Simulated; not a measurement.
KCdF3: pressure against volume

KCdF3, Pm-3m, a = 4.459 Å. The structure is a Materials Project entry; whether it is the stable form wasn't checked. The program: PBE, PAW, 420 eV, Γ-centred 6×6×6 mesh on 5 atoms, Gaussian smearing 0.02 eV; no spin polarisation. Symmetry fixes shape and atoms, so the cell is only scaled; pressure is positive in compression.

```
V (Å³/atom) P (GPa)
     15.605        ?
     16.137     6.57
     16.669     4.01
     17.201     1.86
     17.733     0.05
     18.265    -1.47
     18.797    -2.74
     19.506    -4.13
```

Task: Take V0 = 17.733 Å³/atom, count pressures from its P0 = 0.05 GPa, fit the third-order Birch–Murnaghan form to the other rows, and predict the missing pressure.

Result: With the Eulerian strain f = ½[(V0/V)^(2/3) − 1] and y = (P − P0)/[3f(1 + 2f)^(5/2)], the form is the line y = B0 + 1.5 B0 (B0′ − 4) f. Rows (f, y): 0.03245, 57.2; 0.02106, 56.5; 0.01026, 55.9; -0.00976, 54.5; -0.01905, 53.8; -0.03078, 53.1. Means f = 0.0006967, y = 55.167; Σ(Δf)² = 0.003004, ΣΔfΔy = 0.1977; the slope is their ratio. y = 55.12 + 65.82 f GPa, so B0 = 55.1 GPa and B0′ = 4 + 2 × (65.82)/(3 × 55.12) = 4.80. At V = 15.605, f = 0.04448, y = 58.05 and P = 9.64 GPa. The run gave 9.63 GPa, so the fit is 0.01 GPa too high, a small miss on the scale of the series.

Symmetry holds off the tilts and polar distortions that many cubic perovskites undergo.

Wall-clock times with 5 atoms in the input, where recorded: PBE single point (7 runs), 1.6 to 1.8 s each; PBE cell relaxation, 12 s. They ran on one thread of Intel Xeon Platinum 8488C (Sapphire Rapids). Launch command: `dft run input.yaml --threads 1 --pin off --max-ram 2560MiB --backend cpu --events-out ev --progress --plain --runs-dir out`. Each time covers all that its run computed. The hosts were shared, and the program was a development build.
